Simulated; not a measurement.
# N on an O site in Ga2O3

Aim: make a N on an O site in a supercell of 40 atoms of Ga2O3, relax it, and find its formation energy, moment and surroundings.

Method: DFT PBEsol, scalar-relativistic, plane waves, PAW.

4 further runs of the same task are left out: 1 that didn't finish, 3 set aside as unsound or not needed.

## (1) The system as given

Symmetry: C2/m, No. 12, monoclinic system. Conventional cell: a = 12.277 Å, b = 3.047 Å, c = 5.811 Å, α = 90.00°, β = 103.71°, γ = 90.00°. Ga (site symmetry m) has 6 O at 1.94 to 2.08 Å in its first shell of neighbours. Ga (site symmetry m) has 4 O at 1.84 to 1.87 Å in its first shell of neighbours. O (site symmetry m) has 3 Ga at 1.84 to 1.94 Å in its first shell of neighbours. O (site symmetry m) is surrounded by 4 Ga at 1.87 to 2.08 Å. O (site symmetry m) is surrounded by 3 Ga at 1.84 to 1.95 Å.

As a file:

```
CELL_PARAMETERS angstrom
6.13871 -1.52366 0.00363
6.13871 1.52366 0.00363
-1.38044 0.00000 5.64418
ATOMIC_POSITIONS crystal
Ga 0.34127 0.34127 0.68542
Ga 0.65873 0.65873 0.31458
Ga 0.90948 0.90948 0.20460
Ga 0.09052 0.09052 0.79540
O 0.50377 0.50377 0.74407
O 0.49623 0.49623 0.25593
O 0.82678 0.82678 0.43723
O 0.17322 0.17322 0.56277
O 0.16528 0.16528 0.10959
O 0.83472 0.83472 0.89041
```

It goes back to an entry of the Materials Project.

This cell was relaxed beforehand with the same method: volume 10.56 Å³/atom, gap on the mesh 2.22 eV.

The perfect supercell (rows 0 -1 -1; -2 1 0; -2 2 -1 in vectors of this cell) comes from an earlier run at this level (40 atoms, E(σ→0) -73367.3229 eV, gap 3.17 eV on its own mesh).

## (2) The defect cell

The atom at (0.500, 0.492, 0.756) of the supercell is replaced. The other atoms start on their ideal sites. Its neighbours are 2 Ga at 1.84 Å, 1 Ga at 1.94 Å.

## (3) Relaxing the defect

Contents of input.yaml:

```yaml
crystal:
  lattice:
    - [-4.758267996, -1.5236550085, -5.6478147342]
    - [-6.1387111989, 4.5709650256, -0.0036337129]
    - [1.3804432028, 6.0946200342, -5.6441810213]
  atoms:
    - { symbol: Ga, position: [0.651337586, 0.6661261348, 0.6632397954], spin: 0.25 }
    - { symbol: Ga, position: [0.901337586, 0.4161261348, 0.4132397954] }
    - { symbol: Ga, position: [0.151337586, 0.1661261348, 0.1632397954] }
    - { symbol: Ga, position: [0.401337586, 0.9161261348, 0.9132397954] }
    - { symbol: Ga, position: [0.598662414, 0.0838738652, 0.0867602046] }
    - { symbol: Ga, position: [0.848662414, 0.8338738652, 0.8367602046] }
    - { symbol: Ga, position: [0.098662414, 0.5838738652, 0.5867602046] }
    - { symbol: Ga, position: [0.348662414, 0.3338738652, 0.3367602046] }
    - { symbol: Ga, position: [0.4655885267, 0.7154511497, 0.3298087694] }
    - { symbol: Ga, position: [0.7155885267, 0.4654511497, 0.0798087694] }
    - { symbol: Ga, position: [0.9655885267, 0.2154511497, 0.8298087694] }
    - { symbol: Ga, position: [0.2155885267, 0.9654511497, 0.5798087694] }
    - { symbol: Ga, position: [0.7844114733, 0.0345488503, 0.4201912306] }
    - { symbol: Ga, position: [0.0344114733, 0.7845488503, 0.1701912306] }
    - { symbol: Ga, position: [0.2844114733, 0.5345488503, 0.9201912306], spin: 0.25 }
    - { symbol: Ga, position: [0.5344114733, 0.2845488503, 0.6701912306], spin: 0.25 }
    - { symbol: "N", position: [0.5001404738, 0.4923264591, 0.7557902741], spin: 0.25 }
    - { symbol: O, position: [0.7501404738, 0.2423264591, 0.5057902741] }
    - { symbol: O, position: [0.0001404738, 0.9923264591, 0.2557902741] }
    - { symbol: O, position: [0.2501404738, 0.7423264591, 0.0057902741] }
    - { symbol: O, position: [0.7498595262, 0.2576735409, 0.9942097259] }
    - { symbol: O, position: [0.9998595262, 0.0076735409, 0.7442097259] }
    - { symbol: O, position: [0.2498595262, 0.7576735409, 0.4942097259] }
    - { symbol: O, position: [0.4998595262, 0.5076735409, 0.2442097259] }
    - { symbol: O, position: [0.4112977614, 0.9351412499, 0.1514685029] }
    - { symbol: O, position: [0.6612977614, 0.6851412499, 0.9014685029] }
    - { symbol: O, position: [0.9112977614, 0.4351412499, 0.6514685029] }
    - { symbol: O, position: [0.1612977614, 0.1851412499, 0.4014685029] }
    - { symbol: O, position: [0.8387022386, 0.8148587501, 0.5985314971] }
    - { symbol: O, position: [0.0887022386, 0.5648587501, 0.3485314971] }
    - { symbol: O, position: [0.3387022386, 0.3148587501, 0.0985314971] }
    - { symbol: O, position: [0.5887022386, 0.0648587501, 0.8485314971] }
    - { symbol: O, position: [0.0712468107, 0.5981998214, 0.8191618367] }
    - { symbol: O, position: [0.3212468107, 0.3481998214, 0.5691618367] }
    - { symbol: O, position: [0.5712468107, 0.0981998214, 0.3191618367] }
    - { symbol: O, position: [0.8212468107, 0.8481998214, 0.0691618367] }
    - { symbol: O, position: [0.1787531893, 0.1518001786, 0.9308381633] }
    - { symbol: O, position: [0.4287531893, 0.9018001786, 0.6808381633] }
    - { symbol: O, position: [0.6787531893, 0.6518001786, 0.4308381633] }
    - { symbol: O, position: [0.9287531893, 0.4018001786, 0.1808381633] }
  host:
    lattice:
      - [6.1387111989, -1.5236550085, 0.0036337129]
      - [6.1387111989, 1.5236550085, 0.0036337129]
      - [-1.3804432028, 0.0, 5.6441810213]
    atoms:
      - { symbol: Ga, position: [0.3412681396, 0.3412681396, 0.6854226186] }
      - { symbol: Ga, position: [0.6587318604, 0.6587318604, 0.3145773814] }
      - { symbol: Ga, position: [0.9094801618, 0.9094801618, 0.2046027038] }
      - { symbol: Ga, position: [0.0905198382, 0.0905198382, 0.7953972962] }
      - { symbol: O, position: [0.5037665335, 0.5037665335, 0.7440692521] }
      - { symbol: O, position: [0.4962334665, 0.4962334665, 0.2559307479] }
      - { symbol: O, position: [0.8267804944, 0.8267804944, 0.4372337357] }
      - { symbol: O, position: [0.1732195056, 0.1732195056, 0.5627662643] }
      - { symbol: O, position: [0.165276684, 0.165276684, 0.1095913527] }
      - { symbol: O, position: [0.834723316, 0.834723316, 0.8904086473] }
basis:
  ecutwfc: 420
  xc_grid: 2
kpoints:
  mp_grid: { grid: [2, 2, 2], shift: [0.5, 0.5, 0.5] }
hamiltonian:
  xc: pbesol
scf:
  occupations: { method: gaussian, width: 0.01 }
output:
  forces: true
  stress: false
  eigenvalues: true
  populations: true
  charged_corrections: { defect_position: [0.50014047, 0.49232646, 0.75579027] }
  write_density: true
  write_potential: true
  elf: true
  volumetric_format: npy
magnetization:
  spin_polarized: true
relax:
  adjacent_minimum: "off"
  f_tol: 0.025
  max_steps: 45
```

Run with:

```
$ dft run input.yaml --threads 4 --pin off --max-ram 10240MiB --backend cpu --events-out ev --progress --plain --runs-dir out
```

Before running it: what results should come out? Wanted: formation energy, neutral; moment, neutral; nearest atoms after relaxation, one image of each, neutral.

The runs gave:

```
                                                  quantity                           value
                                 formation energy, neutral                         4.33 eV
                                           moment, neutral                         1.00 μB
nearest atoms after relaxation, one image of each, neutral  2 Ga at 1.88 Å, 1 Ga at 1.94 Å
```

What this shows: Forming the neutral defect takes 4.33 eV with the elements as reservoirs. The neutral defect changes the cell's moment by 1.00 μB. With 40 host sites the defect feels its images, so energies are good to tenths of an eV at best. Other minima may exist.

Cost: 5 of the runs behind this (inputs of 10 to 40 atoms) needed 22 s to 4.1 min of wall time each (median 80 s), on 4 threads of Arm Neoverse V1 or Intel Xeon at 2.5 GHz (Skylake/Cascade Lake). Of these: PBEsol single point (40 atoms), 22 s; PBEsol cell relaxation (10 atoms), 2.7 min; PBEsol relaxation (40 atoms), 4.1 min. This isn't a like-for-like benchmark. The machines were shared with other jobs. The program was a development build.
